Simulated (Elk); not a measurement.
# ZrO2 under changes of volume

One of the cells (10.990 Å³/atom); the others are scaled copies at fixed shape and fractional positions:

```
Zr O
1.0
     0.00000    2.54507    2.54507
     2.54507    0.00000    2.54507
     2.54507    2.54507    0.00000
Zr O
1 2
Direct
  0.00000 0.00000 0.00000
  0.75000 0.75000 0.75000
  0.25000 0.25000 0.25000
```

Measurements of this composition are mostly on another form, of space group No. 14.

```yaml
Program: Elk 11.2.3 (patched build)
Functional: PBE
Potentials_or_basis: APW+lo converged
rgkmax: 10
k_mesh: 9 × 9 × 9
Occupations: fermi-dirac, width 0.05 eV
Spin: no spin polarisation
```

```tsv
volume (Å³/atom)	energy over the lowest point (meV/atom)	gap on the mesh (eV)
10.331	51.01	3.58
10.551	26.37	3.53
10.770	10.19	3.47
10.990	?	?
11.210	0.00	3.35
11.430	4.57	3.30
11.650	14.74	3.24
```

Task: What does the run at 10.990 Å³/atom give?

Result: Energy over the lowest point 1.64 meV/atom; gap on the mesh 3.41 eV.

Worked out: A Birch-Murnaghan fit of order 3 (a polynomial in V^(-2/3)) to the other rows has its minimum at 11.16 Å³/atom with B0 = V·E''(V) = 236 GPa and B' = 4.2. It gives 1.66 meV/atom at 10.990 Å³/atom, against the run's 1.64. A straight line through the other rows of the gap, of slope -2.85 eV per unit of ln V, gives 3.41 eV, against the run's 3.41.

Energies are extrapolated to zero smearing.

Caveats: an odd mesh through Γ misses points on the zone boundary, where band edges often lie. Spin-orbit coupling on Zr is left out.

Run times: 7 timed runs behind this (PBE equation of state; inputs of 3 atoms) needed 35 to 41 s of wall time each (median 38 s), on 4 threads of Intel Xeon 6975P-C (Granite Rapids). Launch command: `OMP_NUM_THREADS=4 elk`. The hosts were shared, so the times are rough.
